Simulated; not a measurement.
Computed with DFT PBE, scalar-relativistic, plane waves, PAW. Settings: cutoff 420 eV, Γ-centred meshes spaced at most about 0.3 Å⁻¹, and about 0.25 Å⁻¹ or finer for metals (2π included), Gaussian smearing. No spin polarisation in the final relaxations.

These are static total energies at zero pressure.

Compare these two cells of Ti₃AlC₂, each relaxed at this level.

1.

```
CELL_PARAMETERS angstrom
2.35891 1.36192 5.10955
-2.35891 1.36192 5.10955
0.00000 -2.72383 5.10955
ATOMIC_POSITIONS crystal
Ti 0.50000 0.50000 0.00000
Ti 0.00000 0.50000 0.50000
Ti 0.50000 0.00000 0.50000
Al 0.50000 0.50000 0.50000
C 0.95477 0.95477 0.95477
C 0.04523 0.04523 0.04523
```

2.

```
CELL_PARAMETERS angstrom
4.06115 0.00000 0.00000
0.00000 4.06115 0.00000
0.00000 0.00000 7.06763
ATOMIC_POSITIONS crystal
Ti 0.00000 0.00000 0.63694
Ti 0.00000 0.00000 0.36306
Ti 0.50000 0.50000 0.00000
Al 0.00000 0.00000 0.00000
C 0.50000 0.00000 0.00000
C 0.00000 0.50000 0.00000
```

Question: Which form is favoured at zero pressure, and by what margin per atom?

Answer: Cell 1 is lower, by 292 meV/atom. Cell 1 has space group R-3m (No. 166), 16.4 Å³/atom and no gap on its mesh; cell 2 has space group P4/mmm (No. 123), 19.4 Å³/atom and no gap. Counting C atoms around Al and Ti (those within 1.25 times the shortest such distance or 1.15 times the sum of covalent radii; the shortest distance is added where it is long for a bond; a slash parts the counts of unlike sites), cell 1 has Ti 4, Al 6 from 3.3 Å and cell 2 has Ti 4/4 from 3.3 Å, Al 4. Cell 1 holds C–C pairs (shortest 1.39 Å); in cell 2 the shortest C–C distance is 2.87 Å. The denser one is the lower, and pressure would at first widen the difference. Even the lower one lies +0.90 eV/atom against the reference forms of the elements (uncorrected), so neither is stable at this level. Both come from invented guesses. A third cell relaxed alike, in P6_3/mmc (a cell as deposited in COD), lies 1.68 eV/atom below the lower of the two.

Cells relaxed within their symmetry can be saddle points.

Timing: 3 of the runs behind this (PBE cell relaxation; inputs of 6 to 12 atoms) needed 1.8 to 3.1 min of wall time each, on one thread of Arm Neoverse V2. Launch command: `dft run input.yaml --threads 1 --pin off --max-ram 2560MiB --backend cpu --events-out ev --progress --plain --runs-dir out`. The hosts were shared, and the program was a development build.
